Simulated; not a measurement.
The calculation used DFT PBEsol, scalar-relativistic, plane waves, PAW.

Plane waves to 420 eV, a k mesh through Γ of 16×16×10 on the computed 2-atom cell and Gaussian smearing (0.10 eV); no spin polarisation.

Structure with the computed forces (eV/Å) in the last three columns:

```xyz
2
Lattice="1.5378 -2.3591 0.0000 1.5378 2.3591 0.0000 0.0000 0.0000 4.2378" Properties=species:S:1:pos:R:3:forces:R:3 pbc="T T T" pressure_GPa=19.80
Ta    1.5378   -0.1013    2.1189    0.0000    1.5660    0.0000
Mo    0.0000    0.1013    0.0000    0.0000   -1.5660    0.0000
```

Stress tensor (GPa, compression positive):

```
24.95  0.00  0.00
 0.00  6.70  0.00
 0.00  0.00 27.76
```

Spin–orbit coupling is left out, which can shift energies with elements as heavy as these.

Time and hardware: the PBEsol single point behind this (2 atoms in its input) took 24 s (wall time) on one thread (processor not recorded). The program was a development build.
